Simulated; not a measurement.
# FeSe: computed DOS

```xyz
4
Lattice="3.6360 0.0000 0.0000 -1.8180 3.1489 0.0000 0.0000 0.0000 5.9460" Properties=species:S:1:pos:R:3 pbc="T T T"
Fe    0.0000    0.0000    0.0000
Fe    0.0000    0.0000    2.9730
Se    0.0000    2.0992    1.4865
Se    1.8180    1.0496    4.4595
```

The cell is COD entry 9015076, as deposited and not checked against the literature; nothing was relaxed.

Runs of this kind can end on a higher state of the open shell or of the magnetic order, so this needn't be the ground state of the method.

Theory: DFT, PBE, all-electron LAPW, scalar-relativistic.

Settings: a Γ-centred 13×13×7 k mesh, Fermi–Dirac smearing of 0.05 eV, basis error target 1 meV/atom, spin-polarised from start moments Fe1 3, Fe2 3 μB, ending with a cell moment of 5.78 μB.

States per eV and cell, averaged over 0.6 eV, from -7.6 to 6.6 eV, with energies (bin centres) from the Fermi level; empty bins are left out. The partial columns, the largest 4 alone, are projections on Löwdin-orthogonalised atomic shells (those that the program's projection atoms carry: the occupied ones and, for some elements, an empty d or f shell; other empty shells have no column), summed over atoms of an element and both spins. Weights on diffuse s and p shells depend on that basis and aren't pure angular character.

```json
{"E (eV)": "-7.4", "spin-up": "0.01", "spin-down": "0.00", "Fe 3d": "0.00", "Se 4p": "0.01", "Fe 4s": "0.00", "Se 4s": "0.00"}
{"E (eV)": "-6.8", "spin-up": "0.76", "spin-down": "0.24", "Fe 3d": "0.10", "Se 4p": "0.68", "Fe 4s": "0.19", "Se 4s": "0.02"}
{"E (eV)": "-6.2", "spin-up": "1.43", "spin-down": "1.21", "Fe 3d": "0.27", "Se 4p": "1.90", "Fe 4s": "0.38", "Se 4s": "0.06"}
{"E (eV)": "-5.6", "spin-up": "0.89", "spin-down": "1.17", "Fe 3d": "0.27", "Se 4p": "1.52", "Fe 4s": "0.19", "Se 4s": "0.06"}
{"E (eV)": "-5.0", "spin-up": "1.48", "spin-down": "0.70", "Fe 3d": "0.55", "Se 4p": "1.46", "Fe 4s": "0.10", "Se 4s": "0.04"}
{"E (eV)": "-4.4", "spin-up": "3.93", "spin-down": "1.21", "Fe 3d": "1.99", "Se 4p": "2.95", "Fe 4s": "0.08", "Se 4s": "0.03"}
{"E (eV)": "-3.8", "spin-up": "1.33", "spin-down": "2.19", "Fe 3d": "1.31", "Se 4p": "2.10", "Fe 4s": "0.04", "Se 4s": "0.01"}
{"E (eV)": "-3.2", "spin-up": "1.34", "spin-down": "2.44", "Fe 3d": "1.81", "Se 4p": "1.88", "Fe 4s": "0.02", "Se 4s": "0.01"}
{"E (eV)": "-2.6", "spin-up": "5.10", "spin-down": "0.62", "Fe 3d": "5.11", "Se 4p": "0.50", "Fe 4s": "0.03", "Se 4s": "0.02"}
{"E (eV)": "-2.0", "spin-up": "4.27", "spin-down": "0.19", "Fe 3d": "3.77", "Se 4p": "0.54", "Fe 4s": "0.06", "Se 4s": "0.05"}
{"E (eV)": "-1.4", "spin-up": "1.62", "spin-down": "0.35", "Fe 3d": "1.33", "Se 4p": "0.50", "Fe 4s": "0.04", "Se 4s": "0.05"}
{"E (eV)": "-0.8", "spin-up": "1.24", "spin-down": "1.86", "Fe 3d": "2.33", "Se 4p": "0.58", "Fe 4s": "0.03", "Se 4s": "0.04"}
{"E (eV)": "-0.2", "spin-up": "1.71", "spin-down": "3.69", "Fe 3d": "4.20", "Se 4p": "0.96", "Fe 4s": "0.07", "Se 4s": "0.03"}
{"E (eV)": "0.4", "spin-up": "1.33", "spin-down": "4.43", "Fe 3d": "4.57", "Se 4p": "0.96", "Fe 4s": "0.09", "Se 4s": "0.03"}
{"E (eV)": "1.0", "spin-up": "0.24", "spin-down": "2.87", "Fe 3d": "2.49", "Se 4p": "0.43", "Fe 4s": "0.06", "Se 4s": "0.08"}
{"E (eV)": "1.6", "spin-up": "0.00", "spin-down": "1.71", "Fe 3d": "1.19", "Se 4p": "0.38", "Fe 4s": "0.04", "Se 4s": "0.04"}
{"E (eV)": "2.2", "spin-up": "0.06", "spin-down": "1.68", "Fe 3d": "1.05", "Se 4p": "0.50", "Fe 4s": "0.11", "Se 4s": "0.01"}
{"E (eV)": "2.8", "spin-up": "0.33", "spin-down": "0.14", "Fe 3d": "0.07", "Se 4p": "0.09", "Fe 4s": "0.22", "Se 4s": "0.01"}
{"E (eV)": "3.4", "spin-up": "0.57", "spin-down": "0.26", "Fe 3d": "0.04", "Se 4p": "0.12", "Fe 4s": "0.45", "Se 4s": "0.02"}
{"E (eV)": "4.0", "spin-up": "0.66", "spin-down": "0.64", "Fe 3d": "0.07", "Se 4p": "0.19", "Fe 4s": "0.58", "Se 4s": "0.04"}
{"E (eV)": "4.6", "spin-up": "1.16", "spin-down": "0.71", "Fe 3d": "0.06", "Se 4p": "0.26", "Fe 4s": "0.62", "Se 4s": "0.08"}
{"E (eV)": "5.2", "spin-up": "0.75", "spin-down": "1.19", "Fe 3d": "0.08", "Se 4p": "0.24", "Fe 4s": "0.51", "Se 4s": "0.06"}
{"E (eV)": "5.8", "spin-up": "0.88", "spin-down": "0.74", "Fe 3d": "0.05", "Se 4p": "0.15", "Fe 4s": "0.31", "Se 4s": "0.03"}
{"E (eV)": "6.4", "spin-up": "1.61", "spin-down": "0.95", "Fe 3d": "0.06", "Se 4p": "0.15", "Fe 4s": "0.25", "Se 4s": "0.01"}
```

**Question.** Which of the resolved shells contributes most within 0.3 eV of the Fermi level?

**Answer.** Fe 3d, with 81 % of all states there; Se 4p follows with 15 %.

**Question.** Where is the centre of the filled Fe 3d states between -14 eV and the top of the filled states?

**Answer.** -2.31 eV from the Fermi level.

Time and hardware: the run behind this (4 atoms in its input) took 5.4 min of wall time on one thread of Arm Neoverse V1. Command: `dft run input.yaml --threads 1 --pin off --max-ram 6144MiB --backend cpu --events-out ev --progress --plain --runs-dir out`. The host was shared with other jobs. The program was a development build.
